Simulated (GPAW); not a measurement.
The system is Sn2Ir.

```
Ir Sn
1.0
     0.00000    3.16900    3.16900
     3.16900    0.00000    3.16900
     3.16900    3.16900    0.00000
Ir Sn
1 2
Direct
  0.00000 0.00000 0.00000
  0.75000 0.75000 0.75000
  0.25000 0.25000 0.25000
```

```yaml
Program: GPAW 26.7.0
Task: single point
Functional: PBEsol
Potentials_or_basis: PAW data sets generated in the run's folder for this functional
Cutoff: 600 eV
Basis: pw
k_mesh: 7 × 7 × 7
Occupations: fermi-dirac, width 0.05 eV
Spin: no spin polarisation
```

On this cell: pressure -0.4 GPa; largest force zero by symmetry; band gap on the k mesh none (metal or under the smearing width).

The same run follows on a disturbed copy (atoms moved at random, drawn with an rms of 0.05 Å):

```
Ir Sn
1.0
     0.00000    3.16900    3.16900
     3.16900    0.00000    3.16900
     3.16900    3.16900    0.00000
Ir Sn
1 2
Direct
  0.98567 0.01274 0.99549
  0.75928 0.74769 0.73620
  0.24717 0.25754 0.24594
```

Task: What does the disturbed cell give?

Result: The energy (extrapolated to zero smearing) moves by +9.7 meV/atom; pressure -0.2 GPa; largest force 0.550 eV/Å; band gap on the k mesh none (metal or under the smearing width).

Forces in eV/Å, atoms in the order of the input:
```
Ir  -0.381  0.323  0.150
Sn   0.513 -0.182 -0.078
Sn  -0.132 -0.141 -0.072
```

Stress tensor (GPa, compression positive):
```
-0.05 -0.09  0.01
-0.09 -0.23 -0.92
 0.01 -0.92 -0.20
```

Timing: of two timed runs behind this (PBEsol single point; inputs of 3 atoms), the shorter took 37 s of wall time and the longer 4.3 min, on one thread of Arm Neoverse V2. The hosts were shared with other jobs, which can slow a run.
